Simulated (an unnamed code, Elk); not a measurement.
**Core levels of Hf**

```yaml
crystal:
  lattice:
    - [0.00000, 2.22000, 2.22000]
    - [2.22000, 0.00000, 2.22000]
    - [2.22000, 2.22000, 0.00000]
  atoms:
    - { symbol: Hf, position: [0.00000, 0.00000, 0.00000] }
```

The cell is COD entry 1534929, as deposited and not checked against the literature; nothing was relaxed.

Method: DFT, PBE, all-electron APW+lo, Dirac cores, scalar-relativistic bands (Elk 11.2.3 with local patches).

Numerical set-up: a Γ-centred 13×13×13 k mesh, Fermi–Dirac smearing of 0.0272 eV, R·Kmax = 8 on the mean sphere radius, lmax = 10, no spin polarisation; the unnamed code's LAPW agrees with Elk's plain run of this crystal in finding no gap (where the two part, Elk's levels and gaps are left out).

Levels are Kohn–Sham eigenvalues in eV below the Fermi level. Cores are solved by the Dirac equation on point nuclei, without Breit or QED terms; the bands are scalar-relativistic. These are initial-state values: measured binding energies are usually larger (except deep s levels of the heaviest atoms), while splittings and shifts carry over better.

**Question.** List the core levels of Hf.

**Answer.** 1s 65197.0, 2s 11138.6, 2p1/2 10636.9, 2p3/2 9444.9, 3s 2533.9, 3p1/2 2311.8, 3p3/2 2056.3, 3d3/2 1680.77, 3d5/2 1625.06, 4s 506.37, 4p1/2 415.37, 4p3/2 356.92, 4d3/2 207.50, 4d5/2 196.79.

**Question.** What are the spin–orbit splittings of the core shells of Hf?

**Answer.** 2p 1192.0 eV, 3p 255.5 eV, 3d 55.7 eV, 4p 58.4 eV, 4d 10.7 eV.

Shifts from these values (positive: deeper below the Fermi level) under changes of the run:

```json
{"change": "functional AM05", "Hf 1s (eV)": "-52.50", "Hf 4d5/2 (eV)": "-0.27"}
{"change": "volume scaled by 1.03", "Hf 1s (eV)": "+0.08", "Hf 4d5/2 (eV)": "+0.08"}
{"change": "functional revPBE", "Hf 1s (eV)": "+1.72", "Hf 4d5/2 (eV)": "+0.05"}
{"change": "volume scaled by 0.97", "Hf 1s (eV)": "-0.08", "Hf 4d5/2 (eV)": "-0.07"}
{"change": "volume scaled by 0.94", "Hf 1s (eV)": "-0.15", "Hf 4d5/2 (eV)": "-0.14"}
{"change": "volume scaled by 0.98", "Hf 1s (eV)": "-0.05", "Hf 4d5/2 (eV)": "-0.05"}
{"change": "volume scaled by 1.01", "Hf 1s (eV)": "+0.03", "Hf 4d5/2 (eV)": "+0.02"}
{"change": "volume scaled by 1.04", "Hf 1s (eV)": "+0.11", "Hf 4d5/2 (eV)": "+0.10"}
{"change": "volume scaled by 0.96", "Hf 1s (eV)": "-0.10", "Hf 4d5/2 (eV)": "-0.10"}
{"change": "volume scaled by 0.99", "Hf 1s (eV)": "-0.03", "Hf 4d5/2 (eV)": "-0.02"}
{"change": "volume scaled by 1.02", "Hf 1s (eV)": "+0.05", "Hf 4d5/2 (eV)": "+0.05"}
{"change": "volume scaled by 1.06", "Hf 1s (eV)": "+0.17", "Hf 4d5/2 (eV)": "+0.16"}
```

Wall time of the runs: unnamed code, 25 s. They ran on one thread of various Arm Neoverse and Intel Xeon processors (where recorded). Some hosts were shared with other jobs. The unnamed code was a development build.
